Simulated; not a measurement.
# N: energies, forces and stress near the listed structure

Aim: see how energy, forces, stress and gap of N answer to further strains and shifts, swapped elements. Nothing is relaxed unless a step says so.

Computed with an electronic-structure code (DFT PBE, scalar-relativistic, plane waves, PAW, unless a step's input says otherwise).

## Step 1: The system as given

The structure is cubic, space group Fm-3m (No. 225). The conventional cell has a = 3.108 Å, b = 3.108 Å, c = 3.108 Å, α = 90.00°, β = 90.00°, γ = 90.00°. N (site symmetry m-3m) has 12 N at 2.20 Å as nearest neighbours.

Structure file:

```xyz
1
Lattice="0.0000 1.5538 1.5538 1.5538 0.0000 1.5538 1.5538 1.5538 0.0000" Properties=species:S:1:pos:R:3 pbc="T T T"
N     0.0000    0.0000    0.0000
```

The structure comes from the Materials Project (structure only).

## Step 2: A distortion of lower symmetry

The change: strain xx, yy, zz, yz, xz, xy = -3.2, -3.2, -3.2, +2.0, -2.0, -2.0 %.

Contents of input.yaml:

```yaml
crystal:
  lattice:
    - [-0.0621523444, 1.5355513588, 1.5355513588]
    - [1.4733990144, 0.0, 1.4733990144]
    - [1.4733990144, 1.4733990144, 0.0]
  atoms:
    - { symbol: "N", position: [0.0, 0.0, 0.0] }
basis:
  ecutwfc: 420
kpoints:
  mp_grid: { grid: [20, 21, 21] }
hamiltonian:
  xc: pbe
scf:
  occupations: { method: gaussian, width: 0.1 }
output:
  forces: true
  stress: true
  eigenvalues: true
```

On the command line:

```console
$ dft run input.yaml --threads 1 --pin off --max-ram 1331MiB --backend cpu --events-out ev --progress --plain --runs-dir out
```

Output (excerpt; [...] marks lines left out):

```text
Warning: crystal.symmetry: narrowed to the stabiliser of the k-point mesh — unitary ops 12 → 4; excluded 8 operations that carry a point of the 20×21×21 mesh (shift [0, 0, 0]) off the mesh (the run samples exactly the mesh kpoints.mp_grid names, as under crystal.symmetry.detect: false, [...]
Warning: RAYON_NUM_THREADS=1 ignored (pool sized by the plan → 1); use --threads N
[...]
Pseudopotentials: kind: paw
Pseudopotential: N, paw, valence charge 5, recommended cutoff 420 eV (normal), N.paw
Functional definition: PBE
[...]
Crystal: 1 atoms, lattice volume = 6.802 Å³
Basis set: ecut = 420 eV, 139 PW (Γ), exchange–correlation on 30×30×30 points (8 copies of the dense FFT grid, shifted against one another)
Bands: 7, of which v1, the nominal top of the filled ones, is band 3 counted from 1 (2 counted from 0)
Symmetry: 4 space group operations
k-points: 2321 of 8820
[...]
SCF iter   1: F=—  HF=-379.414415 eV  |F-HF|=—  |Δ(HF+E_count)|=         —  Δρ=5.50e-3  dr2=5.28e-4  ethr=1.77e-3  ⟨swp⟩=5.0  Hψ=116775  notcnv=0
[...]
SCF iter   6: F=-379.414171 eV  HF=-379.414171 eV  |F-HF|=1.55e-8  |Δ(HF+E_count)|=   1.25e-7  Δρ=2.48e-5  dr2=2.45e-8  ethr=2.00e-9  ⟨swp⟩=5.3  Hψ=77583  notcnv=0
[...]
SCF converged after 6 iterations
Free energy (F): -379.414171 eV
[...]
E sigma→0 (E₀):  -379.412826 eV
Entropy (-TS):   -0.002690 eV (-2.690 meV/atom)
Fermi energy:    9.996446 eV
[...]
--- Forces (eV/Å), atoms counted from 1 ---
  atom   1  N      0.00000000    -0.00000000     0.00000000
[...]
--- Stress (GPa, compression-positive) ---
       24.684928      -6.759869      -6.759869
       -6.759869      24.431936       6.539485
       -6.759869       6.539485      24.431936
  P = ⅓ Tr σ = 24.5163 GPa (245.163 kbar)
--- Band table (eV; the first three rows and the last of 2321) ---
  k-point 0: bands = ["-11.4590", "13.8822", "14.9632", "14.9638", "35.4774", "41.5951", "44.4585"]
[...]
```

Wall time 18 s (1 thread of an x86-64 CPU, shared host); peak memory 0.46 GiB.

## Step 3: Changing settings: mp_grid.grid [7, 7, 7], ecutwfc left out

Edit input.yaml of step 2 so:

```diff
@@ -7,6 +7,4 @@
     - { symbol: "N", position: [0.0, 0.0, 0.0] }
-basis:
-  ecutwfc: 420
 kpoints:
-  mp_grid: { grid: [20, 21, 21] }
+  mp_grid: { grid: [7, 7, 7] }
 hamiltonian:
@@ -17,3 +15,3 @@
   forces: true
+  eigenvalues: true
   stress: true
-  eigenvalues: true
```

On the command line:

```console
$ dft run input.yaml --threads 1 --pin off --max-ram 1331MiB --backend cpu --events-out ev --progress --plain --runs-dir out
```

Output (excerpt; [...] marks lines left out):

```text
Warning: RAYON_NUM_THREADS=1 ignored (pool sized by the plan → 1); use --threads N
[...]
Pseudopotentials: kind: paw
Pseudopotential: N, paw, valence charge 5, recommended cutoff 420 eV (normal), N.paw
Functional definition: PBE
[...]
Crystal: 1 atoms, lattice volume = 6.802 Å³
Basis set: ecut = 420 eV, 139 PW (Γ), exchange–correlation on 30×30×30 points (8 copies of the dense FFT grid, shifted against one another)
Bands: 7, of which v1, the nominal top of the filled ones, is band 3 counted from 1 (2 counted from 0)
Symmetry: 12 space group operations
Space group: R-3m (ITA 166), of the structure as read, at distance tolerance 1.9e-5 Å
k-points: 44 of 343
[...]
SCF iter   1: F=—  HF=-379.375195 eV  |F-HF|=—  |Δ(HF+E_count)|=         —  Δρ=2.76e-3  dr2=1.49e-4  ethr=1.77e-3  ⟨swp⟩=5.0  Hψ=2217  notcnv=0
[...]
SCF iter   6: F=-379.375052 eV  HF=-379.375052 eV  |F-HF|=4.88e-9  |Δ(HF+E_count)|=   1.61e-8  Δρ=1.40e-5  dr2=7.81e-9  ethr=9.19e-10  ⟨swp⟩=3.1  Hψ=1097  notcnv=0
[...]
SCF converged after 6 iterations
Free energy (F): -379.375052 eV
[...]
E sigma→0 (E₀):  -379.372390 eV
Entropy (-TS):   -0.005324 eV (-5.324 meV/atom)
Fermi energy:    9.885492 eV
[...]
--- Forces (eV/Å), atoms counted from 1 ---
  atom   1  N      0.00000000     0.00000000     0.00000000
[...]
--- Stress (GPa, compression-positive) ---
       25.926086      -3.019758      -3.019758
       -3.019758      25.926086       3.019758
       -3.019758       3.019758      25.926086
  P = ⅓ Tr σ = 25.9261 GPa (259.261 kbar)
--- Band table (eV; the first three rows and the last of 44) ---
  k-point 0: bands = ["-11.4562", "13.8837", "14.9713", "14.9713", "35.4773", "41.5973", "44.4609"]
[...]
```

Wall time 0.79 s (1 thread of an x86-64 CPU, shared host); peak memory 0.25 GiB.

```tsv
run	ending	energy change	pressure (GPa)	gap (eV)	force (eV/Å)	cycles	time
step 2	converged	0	24.5	0.00	0.00	6	18 s
variant	converged	+39.1 meV/atom	25.9	0.00	0.00	6	0.79 s
```

Changing the k-point mesh moves the energy by +39.1 meV/atom, and the pressure goes from 24.5 to 25.9 GPa. Sampling errors of the energy have no fixed sign. Cost: 0.79 s against 18 s. The variant is not converged in its settings.

## Step 4: One element swapped, cell strained: N → As, first probe

The change: As takes all sites of N, and lengths are scaled by 1.406 as a first guess of the size; strain xx, yy, zz, yz, xz, xy = +0.5, +0.5, +0.5, +0.0, +0.0, +0.0 %.

Contents of input.yaml:

```yaml
crystal:
  lattice:
    - [0.0, 2.1942200639, 2.1942200639]
    - [2.1942200639, 0.0, 2.1942200639]
    - [2.1942200639, 2.1942200639, 0.0]
  atoms:
    - { symbol: As, position: [0.0, 0.0, 0.0] }
basis:
  ecutwfc: 420
kpoints:
  mp_grid: { grid: [8, 8, 8] }
hamiltonian:
  xc: pbe
scf:
  occupations: { method: gaussian, width: 0.1 }
output:
  forces: true
  stress: true
  eigenvalues: true
```

On the command line:

```console
$ dft run input.yaml --threads 1 --pin off --max-ram 1331MiB --backend cpu --events-out ev --progress --plain --runs-dir out
```

Output (excerpt; [...] marks lines left out):

```text
[...]
SCF converged after 6 iterations
Free energy (F): -4855.550197 eV
[...]
E sigma→0 (E₀):  -4855.548001 eV
Entropy (-TS):   -0.004393 eV (-4.393 meV/atom)
Fermi energy:    10.804141 eV
[...]
--- Forces (eV/Å), atoms counted from 1 ---
  atom   1  As    -0.00000000    -0.00000000     0.00000000
[...]
--- Stress (GPa, compression-positive) ---
       -5.862692      -0.000000      -0.000000
        0.000000      -5.862692      -0.000000
        0.000000      -0.000000      -5.862692
  P = ⅓ Tr σ = -5.8627 GPa (-58.627 kbar)
--- Band table (eV; the first three rows and the last of 29) ---
  k-point 0: bands = ["-25.4096", "-25.4096", "-25.4096", "-25.3986", "-25.3986", "-3.4480", "15.8026", "15.8026", "15.8026", "22.9634", "22.9634", "22.9634"]
[...]
```

Run time: 1.2 s. Hardware: 1 thread of an x86-64 CPU, shared host; peak memory 0.29 GiB.

## Step 5: One element swapped, cell strained: N → As

Edit input.yaml of step 4 so:

```diff
@@ -10,3 +10,3 @@
 kpoints:
-  mp_grid: { grid: [8, 8, 8] }
+  mp_grid: { grid: [16, 16, 16] }
 hamiltonian:
```

On the command line:

```console
$ dft run input.yaml --threads 1 --pin off --max-ram 1331MiB --backend cpu --events-out ev --progress --plain --runs-dir out
```

Output (excerpt; [...] marks lines left out):

```text
Warning: RAYON_NUM_THREADS=1 ignored (pool sized by the plan → 1); use --threads N
[...]
Pseudopotentials: kind: paw
Pseudopotential: As, paw, valence charge 15, recommended cutoff 420 eV (normal), As.paw
Functional definition: PBE
[...]
Crystal: 1 atoms, lattice volume = 21.129 Å³
Basis set: ecut = 420 eV, 411 PW (Γ), exchange–correlation on 48×48×48 points (8 copies of the dense FFT grid, shifted against one another)
Bands: 12, of which v1, the nominal top of the filled ones, is band 8 counted from 1 (7 counted from 0)
Symmetry: 48 space group operations
Space group: Fm-3m (ITA 225), of the structure as read, at distance tolerance 2.8e-5 Å
k-points: 145 of 4096
[...]
SCF iter   1: F=—  HF=-4855.551549 eV  |F-HF|=—  |Δ(HF+E_count)|=         —  Δρ=1.06e-3  dr2=1.18e-4  ethr=1.77e-3  ⟨swp⟩=5.1  Hψ=10397  notcnv=0
[...]
SCF iter   6: F=-4855.551613 eV  HF=-4855.551613 eV  |F-HF|=1.01e-9  |Δ(HF+E_count)|=   3.65e-8  Δρ=2.48e-6  dr2=1.14e-9  ethr=5.53e-10  ⟨swp⟩=3.2  Hψ=6995  notcnv=0
[...]
SCF converged after 6 iterations
Free energy (F): -4855.551613 eV
[...]
E sigma→0 (E₀):  -4855.549230 eV
Entropy (-TS):   -0.004767 eV (-4.767 meV/atom)
Fermi energy:    10.815833 eV
[...]
--- Forces (eV/Å), atoms counted from 1 ---
  atom   1  As    -0.00000000    -0.00000000    -0.00000000
[...]
--- Stress (GPa, compression-positive) ---
       -5.691093       0.000000      -0.000000
       -0.000000      -5.691093       0.000000
       -0.000000      -0.000000      -5.691093
  P = ⅓ Tr σ = -5.6911 GPa (-56.911 kbar)
--- Band table (eV; the first three rows and the last of 145) ---
  k-point 0: bands = ["-25.4120", "-25.4120", "-25.4120", "-25.4006", "-25.4006", "-3.4505", "15.7999", "15.7999", "15.7999", "22.9621", "22.9621", "22.9621"]
[...]
```

Run time: 4.4 s. Hardware: 1 thread of an x86-64 CPU, shared host; peak memory 0.33 GiB.

## Step 6: A distortion of lower symmetry

Against the listed cell: strain xx, yy, zz, yz, xz, xy = +0.6, +8.5, -1.6, +0.0, -3.5, +0.0 %.

Contents of input.yaml:

```yaml
crystal:
  lattice:
    - [-0.0545542203, 1.6853385088, 1.5284815297]
    - [1.5079401798, 0.0, 1.4739273094]
    - [1.5624944001, 1.6853385088, -0.0545542203]
  atoms:
    - { symbol: "N", position: [0.0, 0.0, 0.0] }
basis:
  ecutwfc: 420
kpoints:
  mp_grid: { grid: [20, 20, 20] }
hamiltonian:
  xc: pbe
scf:
  occupations: { method: gaussian, width: 0.1 }
output:
  forces: true
  stress: true
  eigenvalues: true
```

On the command line:

```console
$ dft run input.yaml --threads 1 --pin off --max-ram 1331MiB --backend cpu --events-out ev --progress --plain --runs-dir out
```

Output (excerpt; [...] marks lines left out):

```text
Warning: RAYON_NUM_THREADS=1 ignored (pool sized by the plan → 1); use --threads N
[...]
Pseudopotentials: kind: paw
Pseudopotential: N, paw, valence charge 5, recommended cutoff 420 eV (normal), N.paw
Functional definition: PBE
[...]
Crystal: 1 atoms, lattice volume = 8.040 Å³
Basis set: ecut = 420 eV, 153 PW (Γ), exchange–correlation on 32×30×32 points (8 copies of the dense FFT grid, shifted against one another)
Bands: 7, of which v1, the nominal top of the filled ones, is band 3 counted from 1 (2 counted from 0)
Symmetry: 4 space group operations
Space group: C2/m (ITA 12), of the structure as read, at distance tolerance 2.0e-5 Å
k-points: 2112 of 8000
[...]
SCF iter   1: F=—  HF=-379.482370 eV  |F-HF|=—  |Δ(HF+E_count)|=         —  Δρ=4.09e-3  dr2=4.32e-4  ethr=1.77e-3  ⟨swp⟩=5.1  Hψ=104872  notcnv=0
[...]
SCF iter   6: F=-379.482226 eV  HF=-379.482226 eV  |F-HF|=8.39e-11  |Δ(HF+E_count)|=   2.02e-9  Δρ=1.69e-6  dr2=1.44e-10  ethr=7.23e-12  ⟨swp⟩=1.8  Hψ=49737  notcnv=0
[...]
SCF converged after 6 iterations
Free energy (F): -379.482226 eV
[...]
E sigma→0 (E₀):  -379.480275 eV
Entropy (-TS):   -0.003901 eV (-3.901 meV/atom)
Fermi energy:    7.251868 eV
[...]
--- Forces (eV/Å), atoms counted from 1 ---
  atom   1  N      0.00000000     0.00000000     0.00000000
[...]
--- Stress (GPa, compression-positive) ---
      -12.606296      -0.000000      -5.043561
       -0.000000       2.848721       0.000000
       -5.043561       0.000000     -19.346218
  P = ⅓ Tr σ = -9.7013 GPa (-97.013 kbar)
--- Band table (eV; the first three rows and the last of 2112) ---
  k-point 0: bands = ["-12.0822", "10.5136", "10.7435", "11.6719", "28.8861", "36.9679", "38.1331"]
[...]
```

Wall time 16 s (1 thread of an x86-64 CPU, shared host); peak memory 0.47 GiB.

## Step 7: Changed: xc_grid 3, preconditioner local_kerker

Edit input.yaml of step 6 so:

```diff
@@ -9,2 +9,3 @@
   ecutwfc: 420
+  xc_grid: 3
 kpoints:
@@ -15,5 +16,6 @@
   occupations: { method: gaussian, width: 0.1 }
+  mixing: { preconditioner: local_kerker }
 output:
   forces: true
+  eigenvalues: true
   stress: true
-  eigenvalues: true
```

On the command line:

```console
$ dft run input.yaml --threads 1 --pin off --max-ram 1331MiB --backend cpu --events-out ev --progress --plain --runs-dir out
```

Output (excerpt; [...] marks lines left out):

```text
Warning: RAYON_NUM_THREADS=1 ignored (pool sized by the plan → 1); use --threads N
[...]
Pseudopotentials: kind: paw
Pseudopotential: N, paw, valence charge 5, recommended cutoff 420 eV (normal), N.paw
Functional definition: PBE
[...]
Crystal: 1 atoms, lattice volume = 8.040 Å³
Basis set: ecut = 420 eV, 153 PW (Γ), exchange–correlation on 48×45×48 points (27 copies of the dense FFT grid, shifted against one another)
Bands: 7, of which v1, the nominal top of the filled ones, is band 3 counted from 1 (2 counted from 0)
Symmetry: 4 space group operations
Space group: C2/m (ITA 12), of the structure as read, at distance tolerance 2.0e-5 Å
k-points: 2112 of 8000
[...]
SCF iter   1: F=—  HF=-379.482380 eV  |F-HF|=—  |Δ(HF+E_count)|=         —  Δρ=4.09e-3  dr2=4.32e-4  ethr=1.77e-3  ⟨swp⟩=5.1  Hψ=104872  notcnv=0
[...]
SCF iter   6: F=-379.482239 eV  HF=-379.482239 eV  |F-HF|=3.58e-11  |Δ(HF+E_count)|=  8.12e-10  Δρ=1.38e-6  dr2=1.02e-10  ethr=2.60e-11  ⟨swp⟩=1.9  Hψ=49308  notcnv=0
[...]
SCF converged after 6 iterations
Free energy (F): -379.482239 eV
[...]
E sigma→0 (E₀):  -379.480289 eV
Entropy (-TS):   -0.003901 eV (-3.901 meV/atom)
Fermi energy:    7.251842 eV
[...]
--- Forces (eV/Å), atoms counted from 1 ---
  atom   1  N      0.00000000     0.00000000     0.00000000
[...]
--- Stress (GPa, compression-positive) ---
      -12.606316      -0.000000      -5.043701
       -0.000000       2.848832       0.000000
       -5.043701       0.000000     -19.346223
  P = ⅓ Tr σ = -9.7012 GPa (-97.012 kbar)
--- Band table (eV; the first three rows and the last of 2112) ---
  k-point 0: bands = ["-12.0822", "10.5136", "10.7435", "11.6719", "28.8860", "36.9679", "38.1331"]
[...]
```

Wall time 16 s (1 thread of an x86-64 CPU, shared host); peak memory 0.47 GiB.

```tsv
run	ending	energy change	pressure (GPa)	gap (eV)	force (eV/Å)	cycles	time
step 6	converged	0	-9.7	0.00	0.00	6	16 s
variant	converged	0.0 meV/atom	-9.7	0.00	0.00	6	16 s
```

Changing the numerical grids and mixing leaves the energy as it was (0.0 meV/atom).

## Step 8: A distortion of lower symmetry

Against the listed cell: strain xx, yy, zz, yz, xz, xy = -6.1, +2.9, +2.9, +0.0, +0.0, +0.0 %.

Edit input.yaml of step 6 so:

```diff
@@ -2,5 +2,5 @@
   lattice:
-    - [-0.0545542203, 1.6853385088, 1.5284815297]
-    - [1.5079401798, 0.0, 1.4739273094]
-    - [1.5624944001, 1.6853385088, -0.0545542203]
+    - [0.0, 1.5988069073, 1.5988069073]
+    - [1.4589641324, 0.0, 1.5988069073]
+    - [1.4589641324, 1.5988069073, 0.0]
   atoms:
```

On the command line:

```console
$ dft run input.yaml --threads 1 --pin off --max-ram 1331MiB --backend cpu --events-out ev --progress --plain --runs-dir out
```

Output (excerpt; [...] marks lines left out):

```text
Warning: RAYON_NUM_THREADS=1 ignored (pool sized by the plan → 1); use --threads N
[...]
Pseudopotentials: kind: paw
Pseudopotential: N, paw, valence charge 5, recommended cutoff 420 eV (normal), N.paw
Functional definition: PBE
[...]
Crystal: 1 atoms, lattice volume = 7.459 Å³
Basis set: ecut = 420 eV, 153 PW (Γ), exchange–correlation on 32×30×30 points (8 copies of the dense FFT grid, shifted against one another)
Bands: 7, of which v1, the nominal top of the filled ones, is band 3 counted from 1 (2 counted from 0)
Symmetry: 16 space group operations
Space group: I4/mmm (ITA 139), of the structure as read, at distance tolerance 2.0e-5 Å
k-points: 641 of 8000
[...]
SCF iter   1: F=—  HF=-379.493823 eV  |F-HF|=—  |Δ(HF+E_count)|=         —  Δρ=2.72e-3  dr2=1.26e-4  ethr=1.77e-3  ⟨swp⟩=5.1  Hψ=31901  notcnv=0
[...]
SCF iter   6: F=-379.493719 eV  HF=-379.493719 eV  |F-HF|=1.19e-9  |Δ(HF+E_count)|=   8.46e-9  Δρ=6.36e-6  dr2=1.86e-9  ethr=4.86e-10  ⟨swp⟩=2.7  Hψ=15470  notcnv=0
[...]
SCF converged after 6 iterations
Free energy (F): -379.493719 eV
[...]
E sigma→0 (E₀):  -379.492139 eV
Entropy (-TS):   -0.003159 eV (-3.159 meV/atom)
Fermi energy:    8.392261 eV
[...]
--- Forces (eV/Å), atoms counted from 1 ---
  atom   1  N      0.00000000     0.00000000     0.00000000
[...]
--- Stress (GPa, compression-positive) ---
      -15.607327      -0.000000       0.000000
       -0.000000      11.244483       0.000000
        0.000000       0.000000      11.244483
  P = ⅓ Tr σ = 2.2939 GPa (22.939 kbar)
--- Band table (eV; the first three rows and the last of 641) ---
  k-point 0: bands = ["-11.7900", "12.5262", "12.5262", "12.5772", "32.2043", "40.2407", "40.2407"]
[...]
```

Run time: 6.8 s. Hardware: 1 thread of an x86-64 CPU, shared host; peak memory 0.32 GiB.

## Step 9: All points side by side

```
step                                        case  energy (meV/atom)  pressure (GPa)  largest force (eV/Å)  gap on the mesh (eV)
   2              a distortion of lower symmetry               +0.0            24.5                  0.00                  0.00
   5  one element swapped, cell strained: N → As                n/a            -5.7                  0.00                  0.00
   6              a distortion of lower symmetry             -67.4*            -9.7                  0.00                  0.00
   8              a distortion of lower symmetry             -79.3*             2.3                  0.00                  0.00
```

Energies are counted from step 2, with the smearing taken to zero; a star marks another k mesh, which can shift energies by itself, so starred rows don't rank against the others. Other atoms or functionals have another zero of energy (n/a). A gap of 0.00 means none on the mesh at this level.

What this shows: The distorted cells of the listed formula and level show no gap on the mesh. 
